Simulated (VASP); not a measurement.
Crystal: HgS.

```
CELL_PARAMETERS angstrom
0.00000 2.92585 2.92585
2.92585 0.00000 2.92585
2.92585 2.92585 0.00000
ATOMIC_POSITIONS crystal
Hg 0.00000 0.00000 0.00000
S 0.75000 0.75000 0.75000
```

Measurements of this composition are mostly on another form, of space group No. 152.

| Quantity | Value |
| --- | --- |
| Program | VASP 6.6.1 |
| Task | relaxation of cell and atoms |
| Functional | HSE06 |
| Potentials or basis | VASP PAW PBE potentials, release 64 (Hg, S) |
| Cutoff | 600 eV |
| k mesh | 4 × 4 × 4 |
| Occupations | fermi-dirac, width 0.05 eV |
| Spin | no spin polarisation |

At the start: pressure 2.8 GPa; volume 25.05 Å³/atom.

Task: How do energy, volume and symmetry change on relaxing?

Result: Over 3 steps the energy falls by 9.5 meV/atom and the volume is 26.16 Å³/atom (+4.5 %); space group F-43m (No. 216, to 0.05 Å).

The path:
```tsv
step	energy change (eV)	largest force (eV/Å)	pressure (GPa)	volume (Å³)
1	0.0000	0.0000	2.84	50.09
2	-0.0153	0.0000	-1.12	53.39
3	-0.0191	0.0000	0.00	52.33
```

Final structure:
```xyz
2
Lattice="0.0000 2.9687 2.9687 2.9687 0.0000 2.9687 2.9687 2.9687 0.0000" Properties=species:S:1:pos:R:3 pbc="T T T"
Hg    0.0000    0.0000    0.0000
S     4.4531    4.4531    4.4531
```

Caveat: the k mesh is coarse (spacing up to 0.46 Å⁻¹), so the values aren't converged, least of all with exact exchange; the PAW data sets were made with another functional, which shifts forces and pressure a little.

Time and hardware: the HSE06 cell relaxation behind this (2 atoms in its input) took 4.6 min (wall time) on one MPI rank of AMD EPYC 9R45 (Zen 5). The command was `mpirun -np 1 vasp_std > vasp.out`. The host was shared, so the time is rough.
